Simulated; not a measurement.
The elements of this relaxed crystal are hidden behind letters.

```
lattice vectors (Å)
   5.1143    0.0000    0.0000
  -2.5572    4.4291    0.0000
   0.0000    0.0000    4.7492
fractional positions
X 0.3312 0.0000 0.2602
X 0.0000 0.3312 0.2602
X 0.6688 0.6688 0.2602
X 0.0000 0.6688 0.7398
X 0.6688 0.0000 0.7398
X 0.3312 0.3312 0.7398
Z 0.0000 0.0000 0.0000
```

Method: DFT PBE, scalar-relativistic, plane waves, PAW. Plane waves to 420 eV, a 12×12×8 mesh through Γ for the 7-atom cell and 0.10 eV Gaussian smearing; no spin polarisation.

- Space group: P-31m (No. 162)
- Conventional cell: a = 5.114 Å, c = 4.749 Å
- Volume per atom: 15.37 Å³
- Density: 4.68 g/cm³
- Energy over the elements: −0.81 eV/atom
- Gap on the 12×12×8 mesh of the 7-atom cell: 0 eV (a metal)

Energies are uncorrected and count from the elements' standard states at the same level.

**Question.** X is a d-block element of period 4 and Z is a p-block element of period 2. Which elements are they?

**Answer.** X = Ti, Z = O, so the formula is Ti6O. Density times volume gives a mean mass of 4.68 × 15.37/1.6605 = 43.3 u per atom, and this set has 43.3 u. Among the elements that the hints allow, noble gases aside, only these give it. Around Ti lie 1 O at 2.10 Å and 12 Ti at 2.84–3.01 Å; around O lie 6 Ti at 2.10 Å.

A later test with randomly moved atoms came back to the same energy, though modes that don't fit the test's cell weren't probed.

Wall times with 7 atoms in the input, where recorded: PBE single point, 8.2 s; PBE cell relaxation (2 runs), 28 to 49 s each. They ran on one thread of AMD EPYC 9R45 (Zen 5). Launch command: `dft run input.yaml --threads 1 --pin off --max-ram 2560MiB --backend cpu --events-out ev --progress --plain --runs-dir out`. Each time covers all that its run computed. The hosts were shared, and the program was a development build.
